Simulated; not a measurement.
# B2W (P6/mmm): further runs

The runs below take B2W through relaxation of cell and atoms, with PBE.

Program: an electronic-structure code. These are calculated values, not measurements. Logs are shortened: lines on timing, memory, paths and dates and some standing lists are left out, and cuts for length are marked.

## (1) Starting point

It takes space group P6/mmm (No. 191, hexagonal). The conventional cell has a = 3.020 Å, b = 3.020 Å, c = 3.050 Å, α = 90.00°, β = 90.00°, γ = 120.00°. Around W (site symmetry 6/mmm) lie 12 B at 2.32 Å. B (site symmetry -6m2) is surrounded by 3 B at 1.74 Å.

## (2) Relaxation of cell and atoms, PBE

Contents of input.yaml:

```yaml
crystal:
  lattice:
    - [3.02, 0.0, 0.0]
    - [-1.51, 2.6153967194, 0.0]
    - [0.0, 0.0, 3.05]
  atoms:
    - { symbol: W, position: [0.0, 0.0, 0.0] }
    - { symbol: B, position: [0.6666666667, 0.3333333333, 0.5] }
    - { symbol: B, position: [0.3333333333, 0.6666666667, 0.5] }
hamiltonian:
  xc: pbe
  pseudopotentials: { kind: paw }
kpoints:
  mp_grid: { grid: [10, 10, 9] }
scf:
  occupations: { method: fermi_dirac, width: 0.05 }
output:
  forces: true
  stress: true
  eigenvalues: true
  write_density: true
  write_potential: true
  elf: true
  volumetric_format: npy
relax:
  f_tol: 0.01
  max_steps: 40
  cell: { stress_tol: 0.05 }
```

Potentials or basis: built-in PAW.

Launch:

```console
dft run input.yaml --threads 2 --pin off --max-ram 5632MiB --backend cpu --events-out ev --progress --plain --runs-dir out
```

Standard output:

```text
Warning: RAYON_NUM_THREADS=2 ignored (pool sized by the plan → 2); use --threads N
Engine: dft, aarch64-unknown-linux-gnu
Pseudopotentials: kind: paw
Pseudopotential: W, paw, valence charge 14, recommended cutoff 420 eV (normal), W.paw
Pseudopotential: B, paw, valence charge 3, recommended cutoff 420 eV (normal), B.paw
Functional definition: PBE
  parameter kappa = 0.804
  parameter beta = 0.06672455060314922
  exchange = pbe_x(kappa = kappa, mu = beta*pi^2/3)
  correlation = pbe_c(beta = beta)
Crystal: 3 atoms, lattice volume = 24.090 Å³
Basis set: ecut = 420 eV, 467 PW (Γ), exchange–correlation on 48×48×48 points (8 copies of the dense FFT grid, shifted against one another)
Bands: 14, of which v1, the nominal top of the filled ones, is band 10 counted from 1 (9 counted from 0)
Symmetry: 24 space group operations
Space group: P6/mmm (ITA 191), of the structure as read, at distance tolerance 2.9e-5 Å
k-points: 70 of 900
Non-local potential: W, projectors of the file, l = 0: 3, l = 1: 2, l = 2: 2, l = 3: 1
Non-local potential: B, projectors of the file, l = 0: 2, l = 1: 2, l = 2: 1
PAW form: soft (Blöchl's): semilocal exchange-correlation on the pseudo side does not see the compensation charge
PAW one-centre angular grid: W, 590 points (default); XC on 64 Gauss nodes
PAW one-centre angular grid: B, 110 points (default); XC on 64 Gauss nodes
Initial density: superposition of atomic densities (neutral atoms: chi_scale 0, normalization atom), corrected by the library's trained network
Initial wavefunctions: pseudopotential atomic-orbital guess
Functional: x = pbe(κ = 0.804, μ = 0.2195149727645171), c = pbe(β = 0.06672455060314922)
SCF iter   1: F=—  HF=-10696.563998 eV  |F-HF|=—  |Δ(HF+E_count)|=         —  Δρ=3.61e-3  dr2=2.23e-3  ethr=1.77e-3  ⟨swp⟩=5.8  Hψ=5562  notcnv=0
preconditioner: auto → none  [metal: Δε(μ)=0.025 eV  Ē_g=10.441 eV  σ=0.050 eV  W_gap=0.12  n_scr=8 (ndim 8)  ℏωp=26.2 eV  f_vac=0.000  D(μ)=1.18/eV (n_scr^D=8)  sad-step TF]
SCF iter   2: F=—  HF=-10696.564158 eV  |F-HF|=—  |Δ(HF+E_count)|=   1.60e-4  Δρ=2.25e-3  dr2=1.06e-3  ethr=1.11e-5  ⟨swp⟩=1.3  Hψ=1631  notcnv=0
SCF iter   3: F=—  HF=-10696.564033 eV  |F-HF|=—  |Δ(HF+E_count)|=   1.26e-4  Δρ=2.46e-4  dr2=4.67e-6  ethr=5.28e-6  ⟨swp⟩=2.3  Hψ=1319  notcnv=0
SCF iter   4: F=—  HF=-10696.564036 eV  |F-HF|=—  |Δ(HF+E_count)|=   3.23e-6  Δρ=6.12e-5  dr2=9.46e-7  ethr=2.33e-8  ⟨swp⟩=2.0  Hψ=1672  notcnv=0
iter 5 did not close the SCF: its close was put off for the readings that it lacked (scf_convergence_deferred on its scf_iter line)
SCF iter   5: F=-10696.564035 eV  HF=-10696.564035 eV  |F-HF|=4.50e-9  |Δ(HF+E_count)|=   4.00e-7  Δρ=1.24e-5  dr2=1.16e-8  ethr=4.73e-9  ⟨swp⟩=2.4  Hψ=1592  notcnv=0
SCF iter   6: F=-10696.564036 eV  HF=-10696.564036 eV  |F-HF|=4.42e-10  |Δ(HF+E_count)|=   7.23e-9  Δρ=1.90e-6  dr2=6.94e-10  ethr=5.81e-11  ⟨swp⟩=5.8  Hψ=5573  notcnv=0
SCF 1 converged in 6 iterations: F = -10696.564036 eV  dr2 = 6.94e-10
relax step   1: F+E_penalty+E_count = -10696.56403550 eV  Δ(F+E_penalty+E_count) = +0.000e0 eV  max|allowed force component| = 2.776e-16 eV/Å  Δτ_max = 0.0000 Å  P = +37.589 GPa  Ω = 24.090 Å³  (6 SCF iters, dr2 threshold 1.00e-7 eV, accepted)
Crystal: 3 atoms, lattice volume = 26.003 Å³
Basis set: ecut = 420 eV, 503 PW (Γ), exchange–correlation on 48×48×48 points (8 copies of the dense FFT grid, shifted against one another)
Initial density: handed on by an earlier stage of this run
Initial wavefunctions: those handed on with the density
iter 1 solved again at ethr=4.48e-4 eV; its pass at ethr=3.10e-3 eV (dr2=8.96e-2 eV) is discarded
SCF iter   1: F=—  HF=-10696.874337 eV  |F-HF|=—  |Δ(HF+E_count)|=         —  Δρ=1.34e-2  dr2=9.12e-2  ethr=4.48e-4  ⟨swp⟩=1.0  Hψ=6559  notcnv=0
preconditioner: auto → none  [metal: Δε(μ)=0.046 eV  Ē_g=9.667 eV  σ=0.050 eV  W_gap=0.23  n_scr=8 (ndim 8)  ℏωp=25.2 eV  f_vac=0.000  D(μ)=1.50/eV (n_scr^D=20)]
SCF iter   2: F=—  HF=-10696.852824 eV  |F-HF|=—  |Δ(HF+E_count)|=   2.15e-2  Δρ=4.89e-3  dr2=1.04e-2  ethr=4.48e-4  ⟨swp⟩=2.5  Hψ=1483  notcnv=0
SCF iter   3: F=—  HF=-10696.850087 eV  |F-HF|=—  |Δ(HF+E_count)|=   2.74e-3  Δρ=6.82e-4  dr2=8.60e-5  ethr=5.18e-5  ⟨swp⟩=2.2  Hψ=1366  notcnv=0
SCF iter   4: F=—  HF=-10696.850080 eV  |F-HF|=—  |Δ(HF+E_count)|=   7.10e-6  Δρ=1.85e-4  dr2=3.08e-6  ethr=4.30e-7  ⟨swp⟩=2.4  Hψ=1502  notcnv=0
iter 5 did not close the SCF: its close was put off for the readings that it lacked (scf_convergence_deferred on its scf_iter line)
SCF iter   5: F=-10696.850081 eV  HF=-10696.850081 eV  |F-HF|=8.77e-10  |Δ(HF+E_count)|=   1.05e-6  Δρ=2.10e-5  dr2=4.64e-8  ethr=1.54e-8  ⟨swp⟩=2.5  Hψ=1570  notcnv=0
SCF iter   6: F=-10696.850081 eV  HF=-10696.850081 eV  |F-HF|=1.96e-10  |Δ(HF+E_count)|=   1.24e-8  Δρ=2.44e-6  dr2=3.77e-10  ethr=2.32e-10  ⟨swp⟩=5.8  Hψ=5711  notcnv=0
SCF 2 converged in 6 iterations: F = -10696.850081 eV  dr2 = 3.77e-10
relax step   2: F+E_penalty+E_count = -10696.85008079 eV  Δ(F+E_penalty+E_count) = -2.860e-1 eV  max|allowed force component| = 3.639e-16 eV/Å  Δτ_max = 0.0000 Å  P = +6.229 GPa  Ω = 26.003 Å³  energy of the carried Pulay correction = -2.923e-3 eV  (6 SCF iters, dr2 threshold 3.00e-7 eV, accepted)
[... 91 lines left out ...]
basis re-selected at this cell: Δ(F+E_penalty+E_count) = -6.496e-3 eV, ΔP = +0.218 GPa vs the last step (what re-selecting the basis moved, of the pressure what is left beyond the Pulay correction that the steps carried, after the strain that the cell walked since its last selection, with what the two solves' SCF thresholds leave and, on support functions, any second-order correction that the steps lacked; it is no measure of the basis error at this ecutwfc). This SCF's stress stands 4.73e-1 GPa from its target on what of the cell is left free (relax.cell.stress_tol is 5.00e-2 GPa) and its largest allowed force component is 3.70e-16 eV/Å (relax.f_tol is 1.00e-2 eV/Å): not within both, so this SCF does not close the relaxation
Crystal: 3 atoms, lattice volume = 26.569 Å³
iter 1 solved again at ethr=2.81e-8 eV; its pass at ethr=3.10e-3 eV (dr2=5.62e-6 eV) is discarded
SCF iter   1: F=—  HF=-10696.899952 eV  |F-HF|=—  |Δ(HF+E_count)|=         —  Δρ=2.20e-4  dr2=7.40e-6  ethr=2.81e-8  ⟨swp⟩=2.8  Hψ=6029  notcnv=0
preconditioner: auto → none  [metal: Δε(μ)=0.031 eV  Ē_g=9.481 eV  σ=0.050 eV  W_gap=0.15  n_scr=8 (ndim 8)  ℏωp=25.0 eV  f_vac=0.000  D(μ)=1.39/eV (n_scr^D=20)]
SCF iter   2: F=—  HF=-10696.899952 eV  |F-HF|=—  |Δ(HF+E_count)|=   3.27e-7  Δρ=9.91e-5  dr2=9.94e-7  ethr=2.81e-8  ⟨swp⟩=2.5  Hψ=1454  notcnv=0
iter 3 did not close the SCF: its close was put off for the readings that it lacked (scf_convergence_deferred on its scf_iter line)
SCF iter   3: F=-10696.899952 eV  HF=-10696.899952 eV  |F-HF|=9.95e-9  |Δ(HF+E_count)|=   1.00e-7  Δρ=2.03e-5  dr2=5.13e-8  ethr=4.97e-9  ⟨swp⟩=1.0  Hψ=980  notcnv=0
iter 4 did not close the SCF: its close was put off for the readings that it lacked (scf_convergence_deferred on its scf_iter line)
SCF iter   4: F=-10696.899952 eV  HF=-10696.899952 eV  |F-HF|=4.18e-11  |Δ(HF+E_count)|=   5.10e-9  Δρ=1.38e-6  dr2=1.75e-10  ethr=2.56e-10  ⟨swp⟩=2.0  Hψ=1346  notcnv=0
iter 5 did not close the SCF: its close was put off for the readings that it lacked (scf_convergence_deferred on its scf_iter line)
SCF iter   5: F=-10696.899952 eV  HF=-10696.899952 eV  |F-HF|=0.00e0  |Δ(HF+E_count)|=  9.09e-11  Δρ=1.56e-7  dr2=2.93e-12  ethr=1.00e-12  ⟨swp⟩=2.5  Hψ=1587  notcnv=0
SCF iter   6: F=-10696.899952 eV  HF=-10696.899952 eV  |F-HF|=7.28e-12  |Δ(HF+E_count)|=    0.00e0  Δρ=2.13e-8  dr2=5.24e-14  ethr=1.00e-12  ⟨swp⟩=4.1  Hψ=4074  notcnv=0
SCF 10 converged in 6 iterations: F = -10696.899952 eV  dr2 = 5.24e-14
relax step  10: F+E_penalty+E_count = -10696.89995206 eV  Δ(F+E_penalty+E_count) = -2.889e-5 eV  max|allowed force component| = 6.661e-16 eV/Å  Δτ_max = 0.0000 Å  P = +0.004 GPa  Ω = 26.569 Å³  energy of the carried Pulay correction = -2.332e-5 eV  (6 SCF iters, dr2 threshold 3.00e-7 eV, accepted)
iter 1 solved again at ethr=2.13e-8 eV; its pass at ethr=3.10e-3 eV (dr2=4.26e-6 eV) is discarded
SCF iter   1: F=—  HF=-10696.899978 eV  |F-HF|=—  |Δ(HF+E_count)|=         —  Δρ=4.38e-5  dr2=1.10e-8  ethr=2.13e-8  ⟨swp⟩=3.4  Hψ=7863  notcnv=0
preconditioner: auto → none  [metal: Δε(μ)=0.030 eV  Ē_g=9.481 eV  σ=0.050 eV  W_gap=0.15  n_scr=8 (ndim 8)  ℏωp=25.0 eV  f_vac=0.000  D(μ)=1.39/eV (n_scr^D=20)]
SCF iter   2: F=—  HF=-10696.899982 eV  |F-HF|=—  |Δ(HF+E_count)|=   4.05e-6  Δρ=2.19e-5  dr2=2.77e-9  ethr=5.50e-11  ⟨swp⟩=2.6  Hψ=1705  notcnv=0
iter 3 did not close the SCF: its close was put off for the readings that it lacked (scf_convergence_deferred on its scf_iter line)
SCF iter   3: F=-10696.899982 eV  HF=-10696.899982 eV  |F-HF|=1.09e-11  |Δ(HF+E_count)|=   1.84e-7  Δρ=2.73e-7  dr2=1.86e-11  ethr=1.38e-11  ⟨swp⟩=1.0  Hψ=980  notcnv=0
iter 4 did not close the SCF: its close was put off for the readings that it lacked (scf_convergence_deferred on its scf_iter line)
SCF iter   4: F=-10696.899982 eV  HF=-10696.899982 eV  |F-HF|=1.82e-12  |Δ(HF+E_count)|=  5.46e-12  Δρ=9.91e-8  dr2=1.55e-12  ethr=1.00e-12  ⟨swp⟩=1.0  Hψ=980  notcnv=0
iter 5 did not close the SCF: its close was put off for the readings that it lacked (scf_convergence_deferred on its scf_iter line)
SCF iter   5: F=-10696.899982 eV  HF=-10696.899982 eV  |F-HF|=7.28e-12  |Δ(HF+E_count)|=  7.28e-12  Δρ=2.65e-8  dr2=1.90e-13  ethr=1.00e-12  ⟨swp⟩=1.0  Hψ=980  notcnv=0
iter 6 did not close the SCF: its close was put off for the readings that it lacked (scf_convergence_deferred on its scf_iter line)
SCF iter   6: F=-10696.899982 eV  HF=-10696.899982 eV  |F-HF|=0.00e0  |Δ(HF+E_count)|=    0.00e0  Δρ=3.79e-9  dr2=2.57e-15  ethr=1.00e-12  ⟨swp⟩=1.0  Hψ=980  notcnv=0
SCF iter   7: F=-10696.899982 eV  HF=-10696.899982 eV  |F-HF|=3.64e-12  |Δ(HF+E_count)|=  1.82e-12  Δρ=1.13e-9  dr2=2.11e-16  ethr=1.00e-12  ⟨swp⟩=3.1  Hψ=3186  notcnv=0
SCF 11 converged in 7 iterations: F = -10696.899982 eV  dr2 = 2.11e-16
relax step  11: F+E_penalty+E_count = -10696.89998242 eV  Δ(F+E_penalty+E_count) = -3.036e-5 eV  max|allowed force component| = 6.908e-16 eV/Å  Δτ_max = 0.0000 Å  P = +0.004 GPa  Ω = 26.569 Å³  stress off target by 1.41e-2 GPa  SCF on the basis re-selected at this cell (its energy is not comparable with the rows above)  (7 SCF iters)
basis re-selected at this cell: Δ(F+E_penalty+E_count) = -3.036e-5 eV, ΔP = +0.000 GPa vs the last step (what re-selecting the basis moved, of the pressure what is left beyond the Pulay correction that the steps carried, after the strain that the cell walked since its last selection, with what the two solves' SCF thresholds leave and, on support functions, any second-order correction that the steps lacked; it is no measure of the basis error at this ecutwfc). This SCF's stress stands 1.41e-2 GPa from its target on what of the cell is left free (relax.cell.stress_tol is 5.00e-2 GPa) and its largest allowed force component is 6.91e-16 eV/Å (relax.f_tol is 1.00e-2 eV/Å): within both
SCF converged after 7 iterations
Free energy (F): -10696.899982 eV
Harris-Foulkes:  -10696.899982 eV  (|F-HF|=3.64e-12)
Internal energy: -10696.888748 eV  (E = F + TS)
E sigma→0 (E₀):  -10696.894365 eV
Entropy (-TS):   -0.011234 eV (-3.745 meV/atom)
Fermi energy:    20.417753 eV
--- Per-component energies (eV) ---
  E_band       = -56.039004
  E_kinetic    = 555.673436
  E_local      = -699.591518  (includes V_loc(G=0)·N_el)
  E_nonlocal   = 22.562256
  E_hartree    = 257.480278
  E_xc         = -333.746307
  E_vxc        = -318.504575  (∫ρ·V_xc dr)
  E_paw        = -8720.178836  (= ΣΔE_a)
  E_vpaw       = -131.139102  (= ΣTr[D̂ρ^β])
  E_aug_tail   = -0.000056  (compensation charges beyond the density's cutoff)
  E_ewald      = -1779.088001
  E_smearing   = -0.011234  (= −TS)
  E_closure    = 0.000000  (closes the sum)
  Σ components = -10696.899982   (vs F -10696.899982, Δ=0.00e0)
--- Forces (eV/Å), atoms counted from 1 ---
  atom   1  W      0.00000000    -0.00000000     0.00000000
  atom   2  B     -0.00000000     0.00000000    -0.00000000
  atom   3  B      0.00000000    -0.00000000     0.00000000
  max |Σ_I F_I| component: 7.40e-17 eV/Å
--- Stress (GPa, compression-positive) ---
       -0.001051       0.000000      -0.000000
        0.000000      -0.001051      -0.000000
       -0.000000      -0.000000       0.014062
  P = ⅓ Tr σ = 0.0040 GPa (0.040 kbar)
--- Band table (eV; the first three rows and the last of 70) ---
  k-point 0: bands = ["-54.6022", "-18.9692", "-18.6358", "-18.6358", "4.6330", "14.8069", "15.5376", "15.5376", "16.0904", "20.8764", "20.8764", "22.7866", "22.7866", "24.5722"]
  k-point 1: bands = ["-54.6017", "-18.9895", "-18.6342", "-18.6342", "4.8303", "13.9459", "15.6775", "15.6775", "16.8006", "20.2873", "20.2873", "22.3813", "22.3813", "25.2234"]
  k-point 2: bands = ["-54.6003", "-19.0407", "-18.6303", "-18.6303", "5.3935", "12.5473", "16.0940", "16.0940", "17.8421", "19.3178", "19.3178", "21.3682", "21.3682", "25.1108"]
  k-point 69: bands = ["-54.5606", "-19.0389", "-19.0196", "-18.9382", "9.1138", "10.1261", "13.1057", "14.9501", "14.9738", "21.5715", "23.7411", "23.9875", "24.1059", "25.0809"]
--- Relaxed structure (9 steps of the walk, 9 accepted, 2 SCFs on fresh bases) ---
  F+E_penalty+E_count = -10696.89998242 eV   max|allowed force component| = 6.908e-16 eV/Å   (the final SCF, on the basis selected at the relaxed cell)
  cell:  # Å, volume = 26.5688 Å³
    - [3.027451489070623, -5.664025162670795e-34, -2.6851674845254144e-34]
    - [-1.5137257445353114, 2.6218498982601868, 4.835820732571272e-18]
    - [-2.7118413337244786e-34, 5.639394255126324e-18, 3.3472453758895995]
  atoms:
    - { symbol: W, position: [1.269370821681872e-34, 3.5949739183336265e-34, 7.418412301374843e-68] }
    - { symbol: B, position: [0.6666666666666666, 0.33333333333333326, 0.5] }
    - { symbol: B, position: [0.33333333333333326, 0.6666666666666665, 0.5] }
```

Run time: 8.8 s. Hardware: 2 threads of Arm Neoverse V2, shared host; peak memory 0.32 GiB.

Results:

| Item | Value |
| --- | --- |
| Free energy | -10696.9000 eV |
| Relaxed volume | 8.86 Å³/atom |
| Relaxed cell | a = 3.027 Å, b = 3.027 Å, c = 3.347 Å, α = 90.00°, β = 90.00°, γ = 120.00° |
| Space group after relaxing (to 0.05 Å) | P6/mmm (No. 191) |
| Energy gained by relaxing | 112.0 meV/atom |
| Ionic steps | 11 |
| Pressure after relaxing | 0.0 GPa |
| Band gap on the k mesh | none (metal or under the smearing width) |

The path:
```
step  energy change (eV)  largest force (eV/Å)  volume (Å³)
   1              0.0000                0.0000        24.09
   2             -0.2860                0.0000        26.00
   3             -0.3140                0.0000        26.44
   4             -0.3204                0.0000        26.78
   5             -0.3290                0.0000        26.61
   6             -0.3294                0.0000        26.55
   7             -0.3294                0.0000        26.54
   8             -0.3294                0.0000        26.55
   9             -0.3359                0.0000        26.55
  10             -0.3359                0.0000        26.57
  11             -0.3359                0.0000        26.57
```

Final structure:
```yaml
crystal:
  lattice:
    - [3.02745, 0.00000, 0.00000]
    - [-1.51373, 2.62185, 0.00000]
    - [0.00000, 0.00000, 3.34725]
  atoms:
    - { symbol: W, position: [0.00000, 0.00000, 0.00000] }
    - { symbol: B, position: [0.66667, 0.33333, 0.50000] }
    - { symbol: B, position: [0.33333, 0.66667, 0.50000] }
```

Caveat: the plane-wave basis is chosen anew once the cell has moved, so the energies of steps on either side of that aren't comparable. Zero-point motion and thermal expansion aren't in these numbers.

## (3) Relaxation of cell and atoms, PBE, target pressure 2 GPa, at which the enthalpy is minimised

Changes to input.yaml since step 2:

```diff
@@ -20,6 +20,2 @@
   eigenvalues: true
-  write_density: true
-  write_potential: true
-  elf: true
-  volumetric_format: npy
 relax:
@@ -27,2 +23,2 @@
   max_steps: 40
-  cell: { stress_tol: 0.05 }
+  cell: { stress_tol: 0.05, p_target: 2.0 }
```

Potentials or basis: built-in PAW.

Launch:

```console
dft run input.yaml --threads 2 --pin off --max-ram 5632MiB --backend cpu --events-out ev --progress --plain --runs-dir out
```

It took 8.4 s on 2 threads of Arm Neoverse V2, shared host; peak memory 0.31 GiB.

It converged, with:

| Quantity | Value |
| --- | --- |
| Free energy | -10696.8990 eV |
| Relaxed volume | 8.80 Å³/atom |
| Relaxed cell | a = 3.022 Å, b = 3.022 Å, c = 3.338 Å, α = 90.00°, β = 90.00°, γ = 120.00° |
| Space group after relaxing (to 0.05 Å) | P6/mmm (No. 191) |
| Energy change on relaxing (the enthalpy is what falls) | -111.6 meV/atom |
| Ionic steps | 11 |
| Pressure after relaxing | 2.0 GPa |
| Band gap on the k mesh | none (metal or under the smearing width) |

The path:
| step | energy change (eV) | largest force (eV/Å) | volume (Å³) |
| --- | --- | --- | --- |
| 1 | 0.0000 | 0.0000 | 24.09 |
| 2 | -0.2847 | 0.0000 | 25.94 |
| 3 | -0.3131 | 0.0000 | 26.30 |
| 4 | -0.3208 | 0.0000 | 26.55 |
| 5 | -0.3289 | 0.0000 | 26.43 |
| 6 | -0.3286 | 0.0000 | 26.39 |
| 7 | -0.3286 | 0.0000 | 26.38 |
| 8 | -0.3286 | 0.0000 | 26.39 |
| 9 | -0.3346 | 0.0000 | 26.39 |
| 10 | -0.3349 | 0.0000 | 26.41 |
| 11 | -0.3349 | 0.0000 | 26.41 |

Final structure:
```yaml
crystal:
  lattice:
    - [3.02217, 0.00000, 0.00000]
    - [-1.51109, 2.61728, 0.00000]
    - [0.00000, 0.00000, 3.33840]
  atoms:
    - { symbol: W, position: [0.00000, 0.00000, 0.00000] }
    - { symbol: B, position: [0.66667, 0.33333, 0.50000] }
    - { symbol: B, position: [0.33333, 0.66667, 0.50000] }
```

Levels at points of the mesh, in eV from the Fermi level:
```csv
k point,band 7,band 8,band 9,band 10,band 11,band 12,band 13,band 14
"(0.00, 0.00, 0.00)",-4.92,-4.92,-4.34,0.46,0.46,2.39,2.39,4.16
"(0.00, -0.50, 0.00)",-6.38,-5.48,-4.81,-0.59,1.17,2.11,2.75,5.09
```

Caveat: the plane-wave basis is chosen anew once the cell has moved, so the energies of steps on either side of that aren't comparable.
